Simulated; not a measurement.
## BeSe: the effect of functional

The system is BeSe.

```
Se Be
1.0
     0.00000    2.53500    2.53500
     2.53500    0.00000    2.53500
     2.53500    2.53500    0.00000
Se Be
1 1
Direct
  0.75000 0.75000 0.75000
  0.00000 0.00000 0.00000
```

Alike in all runs:

- Program: an electronic-structure code
- Task: single point
- Potentials or basis: all-electron PAW datasets made for the crystal
- k mesh: 6 × 6 × 6
- Occupations: fermi-dirac, width 0.05 eV
- Spin: no spin polarisation

```csv
functional,cutoff,gap on the mesh (eV),pressure (GPa)
PBE,220 eV (chosen from the basis error),2.53,5.4
HSE06,380 eV (chosen from the basis error),?,?
PBE0,380 eV (chosen from the basis error),4.05,4.0
```

Q: What does the run with functional HSE06 give?

A: gap on the mesh 3.36 eV; pressure 4.0 GPa.

A k mesh can miss the band edges.

The runs don't all hold the same shells in valence.

Wall-clock times with 2 atoms in the input: PBE single point, 3.1 s; HSE06 single point, 70 s; PBE0 single point, 97 s. They ran on one thread of Intel Xeon at 2.7 GHz. Each time covers all that its run computed. The hosts were shared, and the program was a development build.
